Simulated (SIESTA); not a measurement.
**TiMo in SIESTA: convergence with k mesh**

The system is TiMo, a slab with vacuum.

```xyz
6
Lattice="2.8480 0.0000 0.0000 -1.0647 2.6415 0.0000 0.0000 0.0000 25.6268" Properties=species:S:1:pos:R:3 pbc="T T T"
Ti    0.8917    1.3208    7.5000
Mo    0.0000    0.0000    9.6254
Ti    0.8917    1.3208   11.7507
Mo    0.0000    0.0000   13.8761
Ti    0.8917    1.3208   16.0014
Mo    0.0000    0.0000   18.1268
```

```yaml
Program: SIESTA 5.4.2
Task: single point
Functional: PBE
Potentials_or_basis: PseudoDojo 0.4 standard (PBE files)
Basis: DZP (energy shift 0.003 Ry; two zetas on semicore shells)
Grid_cutoff: 800 Ry
Energy_shift: 0.003 Ry
k_mesh: 2 × 2 × 1
Occupations: fermi-dirac, width 0.05 eV
Spin: no spin polarisation
```

These are the settings of the first run; the series varies k mesh, with any setting tied to it.

Hardware: 1 thread of Arm Neoverse V2, on a shared host.

```csv
k mesh,"energy less the tightest run, at zero smearing (meV/atom)",largest force (eV/Å),SCF cycles,CPU time (s),peak memory (GiB)
2 × 2 × 1,-224.51,0.656,22,310,0.78
4 × 4 × 1,-11.58,0.725,25,350,0.78
6 × 6 × 1,8.46,0.736,22,320,0.78
7 × 7 × 1,0.08,0.653,22,330,0.78
8 × 8 × 1,-4.87,0.634,23,340,0.78
10 × 10 × 1,1.47,0.707,22,330,0.78
12 × 12 × 1,0.00,0.681,22,340,0.78
```

Not settled before the last step: the energy (to 1 meV/atom), the largest force (to 0.005 eV/Å). Meshes of other sizes hit other points, so gaps and Fermi surfaces needn't settle smoothly. The tightest run that finished is the yardstick and may itself not be fully converged.

Caveat, for the tightest run too: the basis of atomic orbitals isn't converged, which shifts pressures, moduli and gaps.
